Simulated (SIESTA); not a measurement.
The system is BiO.

```
Bi O
1.0
     1.99990    1.15464    3.12233
    -1.99990    1.15464    3.12233
     0.00000   -2.30928    3.12233
Bi O
1 1
Direct
  0.00727 0.00727 0.00727
  0.26773 0.26773 0.26773
```

The cell comes from a database or a generator and needn't be the stable form of this composition.

Base run:

```yaml
Program: SIESTA 5.4.2
Functional: vdW-DF
Potentials_or_basis: PseudoDojo 0.4 standard (PBE files)
Basis: DZP (energy shift 0.003 Ry; two zetas on semicore shells)
Grid_cutoff: 800 Ry
Energy_shift: 0.003 Ry
k_mesh: 8 × 8 × 8
Occupations: fermi-dirac, width 0.05 eV
Spin: no spin polarisation
```

Its results: band gap on the k mesh none (metal or under the smearing width); pressure 6.0 GPa; largest force 0.018 eV/Å.

Question: After a change of settings the same cell gave: band gap on the k mesh none (metal or under the smearing width); pressure 2.5 GPa; largest force 0.010 eV/Å. Which change was it?
A. functional from vdW-DF to vdW-DF2
B. functional from vdW-DF to optB88-vdW
C. functional from vdW-DF to PBEsol; potentials or basis from PseudoDojo 0.4 standard (PBE files) to PseudoDojo 0.4 standard (PBEsol files)
D. functional from vdW-DF to vdW-DF-C09

Answer: B.

Caveats: the potentials were made for another functional, which shifts forces and pressure; spin-orbit coupling is left out, which moves the levels of the heavy elements; the basis of atomic orbitals isn't converged, which shifts pressures, moduli and gaps; an odd number of electrons without spin polarisation forces a metal; a magnetic or distorted state may lie lower.

Timing: 8 timed runs behind this (inputs of 2 atoms) needed 38 to 59 s of wall time each (median 48 s), on one thread of various Intel Xeon processors. For example: PBEsol single point, 38 s; vdW-DF-C09 single point, 46 s; vdW-DF single point, 48 s; vdW-DF2 single point, 52 s; PBE band structure, 55 s; optB88-vdW single point, 59 s. Launch command of the longest: `siesta BiO.fdf > BiO.out 2>&1`. This isn't a like-for-like benchmark. The hosts were shared with other jobs, which can slow a run.
